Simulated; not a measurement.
⁴⁷Ti fingerprints of the forms of Mg2TiO4

Computed with an electronic-structure code: DFT, PBE, plane waves and PAW, scalar-relativistic, 420 eV cutoff. Q(⁴⁷Ti) = 302.0 mb, I = 5/2. The cells come from the Materials Project (computed, not necessarily observed phases), with the atoms as given. Calculated pressures reach 4 GPa in size in them. Spin–orbit coupling is left out.

**Question.** Rank the structures by their largest ⁴⁷Ti |C_Q|, smallest first.
A. P4_122, 28 atoms in the cell run; Ti site: 6 O at 1.90–2.06 Å
B. Imma, 14 atoms in the cell run; Ti site: 6 O at 1.94–2.02 Å

**Answer.** A (9.56 MHz), B (42.9 MHz).

Of two timed runs behind this, the shorter needed 11 s of wall time and the longer 86 s, on one thread of Arm Neoverse V1 or Intel Xeon 6975P-C (Granite Rapids). Shared hosts; development build.
